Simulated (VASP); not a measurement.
ErSi2 under changes of volume

One of the cells (18.835 Å³/atom); the others are scaled copies at fixed shape and fractional positions:

```
Er Si
1.0
     4.09703    0.00000    0.00000
    -2.04851    3.54813    0.00000
     0.00000    0.00000    3.88710
Er Si
1 2
Direct
  0.00000 0.00000 0.00000
  0.33333 0.66667 0.50000
  0.66667 0.33333 0.50000
```

The cell comes from a database or a generator and needn't be the stable form of this composition.

* Program: VASP 6.6.1
* Functional: PBE
* Potentials or basis: VASP PAW PBE potentials, release 64 (Er, Si)
* Cutoff: 520 eV
* k mesh: 8 × 8 × 7
* Occupations: fermi-dirac, width 0.05 eV
* Spin: collinear spin, ferromagnetic start
* Starting moments: [3.0, 0.0, 0.0] μB

```tsv
volume (Å³/atom)	energy over the lowest point (meV/atom)	pressure (GPa)	moment (μB per cell)
17.358	?	?	?
17.727	24.15	4.4	2.31
18.097	16.28	2.5	2.32
18.835	11.54	-0.5	2.34
19.205	0.00	-2.1	2.25
19.574	6.23	-3.2	2.26
```

Q: What does the run at 17.358 Å³/atom give?

A: Energy over the lowest point 36.51 meV/atom; pressure 6.5 GPa; moment 2.31 μB per cell.

The energies don't lie on one smooth curve, so no fit is given. The run at 18.835 Å³/atom lies farthest off, from a change of basis, grid or state.

Energies are extrapolated to zero smearing.

Caveats: the magnetic or orbital state may not be the lowest; without U or exact exchange the f levels are misplaced, which can close gaps and shift moments and volumes.

Time and hardware: 6 timed runs behind this (PBE equation of state; inputs of 3 atoms) needed 4.7 to 9.9 min of wall time each (median 5.1 min), on one MPI rank of Intel Xeon Platinum 8488C (Sapphire Rapids). Launch command: `mpirun -np 1 vasp_std > vasp.out`. The hosts were shared with other jobs.
